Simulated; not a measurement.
Density of states of a BaP$_{2}$Rh$_{2}$ cell (a random packing after short dynamics, relaxed), per eV and atom, broadened by Gaussian smearing of width 0.1 eV and averaged over bins of 0.4 eV, from 8 eV under the Fermi level at most up to where the solved bands end.

Theory: DFT PBEsol, scalar-relativistic, plane waves, PAW.

Cutoff 420 eV; k points 4×4×4 on the computed 20-atom cell (Γ-centred); Gaussian smearing, width 0.10 eV; no spin polarisation.

```
Ba P Rh
1.0
     7.27801    0.80127    0.06088
     0.77255    6.96731   -0.20751
     0.05645   -0.21316    8.02558
Ba P Rh
4 8 8
Direct
  0.30622 0.12135 0.74454
  0.24045 0.94145 0.15330
  0.75133 0.11887 0.47170
  0.28231 0.64680 0.57693
  0.90095 0.31405 0.16992
  0.83901 0.56975 0.44666
  0.68847 0.83743 0.12853
  0.06800 0.56402 0.90316
  0.39208 0.34442 0.26304
  0.91388 0.17716 0.90193
  0.70673 0.77303 0.66290
  0.58986 0.37491 0.83459
  0.33831 0.48043 0.01467
  0.88373 0.43430 0.72467
  0.96751 0.62834 0.17598
  0.57455 0.70020 0.89945
  0.87522 0.86252 0.88370
  0.62150 0.53956 0.23187
  0.11870 0.33375 0.39865
  0.63182 0.16431 0.06823
```

```
E − E_F (eV) total Rh 4d P 3p Rh 5s P 3s
       -6.75  0.199  0.060  0.115  0.013  0.006
       -6.35  0.327  0.118  0.167  0.024  0.009
       -5.95  0.526  0.192  0.265  0.035  0.011
       -5.55  0.646  0.277  0.300  0.029  0.013
       -5.15  0.743  0.358  0.320  0.023  0.014
       -4.75  0.789  0.410  0.318  0.016  0.014
       -4.35  0.881  0.489  0.332  0.014  0.012
       -3.95  0.849  0.507  0.284  0.014  0.011
       -3.55  0.764  0.502  0.202  0.015  0.011
       -3.15  0.725  0.549  0.115  0.016  0.010
       -2.75  0.957  0.767  0.112  0.017  0.012
       -2.35  1.040  0.833  0.111  0.023  0.013
       -1.95  1.200  0.967  0.112  0.034  0.017
       -1.55  0.969  0.752  0.109  0.027  0.017
       -1.15  0.817  0.564  0.128  0.032  0.020
       -0.75  0.771  0.444  0.169  0.040  0.022
       -0.35  0.579  0.279  0.160  0.026  0.020
        0.05  0.500  0.220  0.155  0.019  0.017
        0.45  0.378  0.154  0.116  0.014  0.015
        0.85  0.504  0.169  0.157  0.020  0.021
```

The columns after the total are the largest Löwdin projections on the valence shells of the potentials, so they needn't add up, and the weight of a shell that a potential lacks goes to other orbitals. The cell has no gap on the mesh.

The relaxation stopped before its thresholds.

Spin-orbit coupling is left out, which matters for the bands of heavy elements.

Cost: 2 runs of about 32 core-minutes in all (earlier runs that led there not counted), on Arm Neoverse V1 (shared hosts).